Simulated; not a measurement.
**Structures of SbPt: which is lowest?**

Plane-wave DFT with scalar-relativistic PAW potentials, cutoff 420 eV, Γ-centred meshes chosen by cell and gap, Gaussian smearing with energies taken to zero width. Every cell was relaxed (cell and atoms) in a run of its own, within the symmetry of its start. Functional: PBEsol.

Relaxed structures (starts from databases or built by putting these elements on another compound's sites):
A. P6_3/mmc, 4 atoms in the computed cell, a = 4.171 Å, c = 5.469 Å; sites (symmetry × multiplicity) Sb -6m2 × 2, Pt -3m. × 2; start: database
B. P4/mmm, 2 atoms in the computed cell, a = 3.466 Å, c = 3.185 Å; sites (symmetry × multiplicity) Sb 4/mmm × 1, Pt 4/mmm × 1; start: built
C. R-3m, 6 atoms in the computed cell, a = 3.858 Å, c = 9.529 Å; sites (symmetry × multiplicity) Pt -3m × 3, Sb -3m × 3; start: built

**Question.** Rank them by energy. Could pressure change the order?

**Answer.**
| structure | group | E − E(lowest) (meV/atom) | V (Å³/atom) | gap on mesh (eV) |
| --- | --- | --- | --- | --- |
| A | P6_3/mmc | 0.0 | 20.60 | 0.00 |
| C | R-3m | 142 | 20.47 | 0.00 |
| B | P4/mmm | 335 | 19.13 | 0.00 |

A is lowest, 142 meV/atom under C. B is denser by 1.46 Å³/atom, so pressure favours it: ΔE/ΔV, with ΔE in eV and 1 eV/Å³ = 160.2 GPa, gives about 37 GPa for equal enthalpy if both cells were rigid; at such pressures compression changes ΔV much, so this is a scale only. Other structures may lie lower than all of these, and vibrations aren't counted.

Spin-orbit coupling is left out, which matters for the bands of heavy elements.

Timing: 3 timed runs behind this (PBEsol cell relaxation; inputs of 2 to 6 atoms) took 60 s to 2.4 min of wall time each, on one thread of Arm Neoverse V1 or Intel Xeon Platinum 8488C (Sapphire Rapids), where recorded. Launch command of the longest: `dft run input.yaml --threads 1 --pin off --max-ram 2560MiB --backend cpu --events-out ev --progress --plain --runs-dir out`. Some hosts were shared, so the times are rough. The program was a development build.
